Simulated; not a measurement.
# All-electron card of Hf$_{2}$Au

```
Hf Au
1.0
    -1.61545    1.61545    5.80285
     1.61545   -1.61545    5.80285
     1.61545    1.61545   -5.80285
Hf Au
2 1
Direct
  0.34000 0.34000 0.00000
  0.66000 0.66000 0.00000
  0.00000 0.00000 0.00000
```

Atom numbers follow the list: Hf1, Hf2, Au3.

The cell is COD entry 1510176, as deposited and not checked against the literature; nothing was relaxed.

Spin polarisation is left out, and whether a magnetic state lies lower isn't shown here.

No spin–orbit coupling, which matters for the heavy atoms here.

Method: DFT, PBEsol, all-electron LAPW, scalar-relativistic.

The runs use a Γ-centred 14×14×14 k mesh, Fermi–Dirac smearing of 0.05 eV, basis error target 0.5 meV/atom, no spin polarisation.

| Property | Result |
| --- | --- |
| Stress xx, yy, zz (compression positive) | -2.41, -2.41, -2.50 GPa |
| Density of states at the Fermi level (0.2 eV bin) | 1.19 states/eV per cell |
| Largest force | 0.385 eV/Å on Hf1 |
| Band gap | none: with an odd electron count and no spin polarisation the bands can't all be full, a metal in this set-up (in compounds, spin order or a distortion in a larger cell can open a gap) |
| Volume per atom | 20.19 Å³ |

(1) Löwdin charges (with 0.39 e of the cell spilling out of the atomic basis, so their sizes and signs hang on that basis): what does the calculation give?

(2) Pressure at this cell: what does the calculation give?

Results:

(1) Hf1 -0.01, Au3 0.42 e.

(2) -2.44 GPa.

Cost: the run behind this (3 atoms in its input) took 7 min of wall time on one thread of Arm Neoverse V2, with a peak memory of 2.2 GiB. Launch command: `dft run input.yaml --threads 1 --pin off --max-ram 4096MiB --backend cpu --events-out ev --progress --plain --runs-dir out`. The host was shared with other jobs. The program was a development build.
